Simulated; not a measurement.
NbSiAs:

```
CELL_PARAMETERS angstrom
3.49080 0.00000 0.00000
0.00000 3.49080 0.00000
0.00000 0.00000 7.89920
ATOMIC_POSITIONS crystal
Nb 0.00000 0.50000 0.74420
Nb 0.50000 0.00000 0.25580
As 0.00000 0.50000 0.38830
As 0.50000 0.00000 0.61170
Si 0.50000 0.50000 0.00000
Si 0.00000 0.00000 0.00000
```

- Program: an electronic-structure code
- Task: single point
- Functional: PBE
- Potentials or basis: built-in PAW
- Cutoff: 420 eV (not typed: the program's choice for these potentials)
- k mesh: 8 × 8 × 4
- Occupations: fermi-dirac, width 0.05 eV
- Spin: no spin polarisation

On this cell: pressure 2.9 GPa; largest force 0.323 eV/Å; band gap on the k mesh none (metal or under the smearing width).

The same run follows on a disturbed copy (atoms moved at random, drawn with an rms of 0.05 Å):

```
Nb As Si
1.0
     3.49080    0.00000    0.00000
     0.00000    3.49080    0.00000
     0.00000    0.00000    7.89920
Nb As Si
2 2 2
Direct
  0.99576 0.50135 0.74541
  0.50950 0.99579 0.25847
  0.00255 0.48530 0.39165
  0.49365 0.00225 0.61156
  0.50178 0.49666 0.00291
  0.00506 0.98956 0.99568
```

What does the disturbed cell give?

The energy (extrapolated to zero smearing) moves by +5.9 meV/atom; pressure 2.9 GPa; largest force 0.719 eV/Å; band gap on the k mesh none (metal or under the smearing width).

Forces in eV/Å, atoms in the order of the input:
```
Nb   0.058 -0.194  0.145
Nb  -0.280 -0.260 -0.609
As   0.157  0.323 -0.076
As   0.084 -0.060  0.048
Si   0.030 -0.178 -0.021
Si  -0.049  0.369  0.513
```

Stress tensor (GPa, compression positive):
```
 2.59  0.02 -0.35
 0.02  3.25  0.90
-0.35  0.90  2.94
```

Of two timed runs behind this (PBE single point; inputs of 6 atoms), the shorter took 8.4 s of wall time and the longer 29 s, on 2 threads of Intel Xeon at 2.7 GHz. Launch command: `dft run input.yaml --threads 2 --pin off --max-ram 5120MiB --backend cpu --events-out ev --progress --plain --runs-dir out`. The hosts were shared, so the times are rough. The program was a development build.
